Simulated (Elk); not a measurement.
An Elk run on Ga with settings drawn from a wide range, so not all are converged; totals and levels move with the basis, and no second program has checked them. All numbers below come from DFT, LDA (Perdew-Wang), all-electron APW+lo, Dirac cores, scalar-relativistic bands (Elk 11.2.3 with local patches). Elk's input is in atomic units.

Command: `OMP_NUM_THREADS=1 elk` The run took 31 s on 1 thread of Arm Neoverse V1, with other jobs on the host, peak memory 0.13 GiB.

```
tasks
  0
  110
  115

xctype
  3

rgkmax
  7

gmaxvr
  18

lmaxapw
  12

lmaxo
  8

lmaxi
  4

nrmtscf
  2.5

nempty
  6

epspot
  1e-05

epsengy
  0.0001

maxscl
  100

swidth
  0.001

stype
  3

lradstp
  2

mixtype
  3

hmaxvr
  4

nxlo
  2

tforce
  .false.

sppath
  './'

avec
  2.70306992372 -7.57791671719 0.00000000000
  2.70306992372 7.57791671719 0.00000000000
  0.00000000000 0.00000000000 5.90947010910

atoms
  1
  'Ga.in'
  2
  0.867000000000 0.133000000000 0.250000000000   0.000 0.000 0.000
  0.133000000000 0.867000000000 0.750000000000   0.000 0.000 0.000

ngridk
  6 6 5
```

Muffin-tin radii in the species files: Ga 2.33 bohr.

The geometry is COD entry 9012485, unchecked; take it as a test cell. The listed cell was then made from it by scaling, straining or moving an atom.

Question: What does the run give?

Answer: It converged; total energy -3882.6520 Ha, charge error 0.0022 e; sphere charges Ga1 29.52, Ga2 29.52 e; gap none; Ga1 core levels 1s 10203.2, 2s 1255.0, 2p1/2 1111.7, 2p3/2 1084.1, 3s 142.8, 3p1/2 96.5, 3p3/2 92.9 eV below the Fermi level; 15 SCF iterations.
